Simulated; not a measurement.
Method: DFT PBE, scalar-relativistic, plane waves, PAW. All cells share a 420 eV cutoff and Γ-centred k meshes spaced at most about 0.3 Å⁻¹ (2π included). No spin polarisation.

These are static total energies at zero pressure.

Two relaxed structures of AlGaAs2:

A. Space group P3m1 (No. 156), trigonal, a = 4.046 Å, c = 6.660 Å. Around Al lie 4 As at 2.48–2.49 Å; Ga has 4 As at 2.49 Å; As on its first site has 3 Al at 2.48 Å and 1 Ga at 2.49 Å; As on its second site has 3 Ga at 2.49 Å and 1 Al at 2.49 Å.

B. Space group P-4m2 (No. 115), tetragonal, a = 4.058 Å, c = 5.733 Å. Al is surrounded by 4 As at 2.48 Å; Ga has 4 As at 2.49 Å; around As lie 2 Al at 2.48 Å and 2 Ga at 2.49 Å.

Problem. Which form is favoured at zero pressure, and by what margin per atom?

Solution. B is lower, by 7 meV/atom. A has Al and Ga ordered on wurtzite sites, space group P3m1 (No. 156), 23.6 Å³/atom and a gap of 0.60 eV on its mesh; B has Al and Ga ordered on zinc blende sites, space group P-4m2 (No. 115), 23.6 Å³/atom and a gap of 0.86 eV. Both come from invented guesses. Shaken at random and relaxed again, A came back. Shaken at random and relaxed again, B came back. Checks on A: no imaginary mode on a 2×2×1 q mesh. Checks on B: phonons real on a 2×2×1 q mesh, imaginary between its points (to 17i cm⁻¹, which can come from the interpolation).

Kohn–Sham gaps at this level usually fall short of measured ones.
